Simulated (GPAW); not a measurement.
Cu3Pd: relaxation of cell and atoms with PBEsol

Crystal: Cu3Pd.

```
Pd Cu
1.0
     3.69000    0.00000    0.00000
     0.00000    3.69000    0.00000
     0.00000    0.00000    3.69000
Pd Cu
1 3
Cartesian
  0.0000 0.0000 0.0000
  1.8450 1.8450 0.0000
  1.8450 0.0000 1.8450
  0.0000 1.8450 1.8450
```

| Quantity | Value |
| --- | --- |
| Program | GPAW 26.7.0 |
| Task | relaxation of cell and atoms |
| Functional | PBEsol |
| Potentials or basis | PAW data sets generated in the run's folder for this functional |
| Cutoff | 600 eV |
| Basis | pw |
| k mesh | 7 × 7 × 7 |
| Occupations | fermi-dirac, width 0.05 eV |
| Spin | no spin polarisation |
| Target pressure | 20 GPa |
| Maxiter | 150 |
| Optimizer | BFGS |
| Fmax | 0.02 eV/Å |
| Max steps | 60 |
| Target pressure | 20 GPa |
| Convergence | density=1e-05 forces=0.0001 |

| Property | Result |
| --- | --- |
| Relaxed volume | 11.25 Å³/atom |
| Relaxed cell | a = 3.557 Å, b = 3.557 Å, c = 3.557 Å, α = 90.00°, β = 90.00°, γ = 90.00° |
| Space group after relaxing (to 0.05 Å) | Pm-3m (No. 221) |
| Energy change on relaxing (the enthalpy is what falls) | +59.9 meV/atom |
| Ionic steps | 5 |
| Pressure after relaxing | 20.0 GPa |
| Band gap on the k mesh | none (metal or under the smearing width) |

Step by step:
```tsv
step	energy change (eV)	largest force (eV/Å)	pressure (GPa)	volume (Å³)
1	0.0000	0.0000	-3.19	50.24
2	-0.0089	0.0000	0.02	49.27
3	0.3323	0.0000	24.19	44.32
4	0.2292	0.0000	19.49	45.07
5	0.2395	0.0000	19.99	44.99
```

Final structure:
```yaml
crystal:
  lattice:
    - [3.55661, 0.00000, 0.00000]
    - [0.00000, 3.55661, 0.00000]
    - [0.00000, 0.00000, 3.55661]
  atoms:
    - { symbol: Pd, position: [0.00000, 0.00000, 0.00000] }
    - { symbol: Cu, position: [0.50000, 0.50000, 0.00000] }
    - { symbol: Cu, position: [0.50000, 0.00000, 0.50000] }
    - { symbol: Cu, position: [0.00000, 0.50000, 0.50000] }
```

Levels at points of the mesh, in eV from the Fermi level:
| k point | band 21 | band 22 | band 23 | band 24 | band 25 | band 26 | band 27 | band 28 |
| --- | --- | --- | --- | --- | --- | --- | --- | --- |
| (0.00, 0.00, 0.00) | -0.89 | -0.38 | -0.38 | -0.38 | 1.97 | 1.97 | 1.97 | 9.05 |

Run time: 2.2 min on 1 thread of Arm Neoverse V2 (shared host), peak memory 0.27 GiB.

Caveat: with these Cu and Au data sets, volumes or pressures lay over 1.5 % or 2 GPa off other programs in two to four cells of ten; the real-space grid changes only in steps as the cell moves.
